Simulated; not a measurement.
Cell and atoms are relaxed with the symmetry kept. Start:

Space group Cmc2_1 (No. 36). a = 6.392 Å, b = 5.271 Å, c = 5.341 Å, α = 90.00°, β = 90.00°, γ = 90.00°
```tsv
atom	site	symmetry	x	y	z
H	4a	m..	0.5000	0.4490	0.1875
Br	4a	m..	0.5000	0.2523	0.9915
```

The calculation used an electronic-structure code, DFT PBEsol, scalar-relativistic, plane waves, PAW.

Settings: cutoff 420 eV, Γ-centred mesh 6×6×4 on the computed 4-atom cell, Gaussian smearing of 0.02 eV; no spin polarisation.

What does it relax to?

The volume goes up by 0.22 Å³/atom to 22.71 Å³/atom, and the energy falls by 3.2 meV/atom. Final structure:
```xyz
4
Lattice="3.3013 -2.6427 0.0000 3.3013 2.6427 0.0000 0.0000 0.0000 5.2063" Properties=species:S:1:pos:R:3 pbc="T T T"
H     3.3013   -2.4328    4.2045
H     3.3013    2.4328    1.6014
Br    3.3013   -1.3863    0.0699
Br    3.3013    1.3863    2.6730
```

Course of the relaxation (steps run on the plane waves of an earlier cell, and the basis is chosen afresh near the end, so energy and pressure can step there; trial steps that raised the energy were taken back; energies are free energies):

| step | E − E_final (meV/atom) | largest force component (eV/Å) | P (GPa) | V (Å³/atom) |
| --- | --- | --- | --- | --- |
| 1 | 3.2 | 0.087 | -0.01 | 22.49 |
| 2 | 2.6 | 0.285 | 0.71 | 22.52 |
| 3 | 1.1 | 0.098 | 0.19 | 22.52 |
| 4 | 0.5 | 0.019 | -0.05 | 22.73 |
| 5 | 0.2 | 0.009 | -0.01 | 22.73 |
| 6 | 0.1 | 0.013 | -0.05 | 22.74 |
| 7 | 0.1 | 0.000 | 0.00 | 22.71 |
| 8 | 0.0 | 0.000 | 0.00 | 22.71 |

The cell holds molecules, and where no dispersion correction was added their binding is poorly described.

Cost: 1 run of about 0.66 core-minutes, on Arm Neoverse V1 (shared hosts).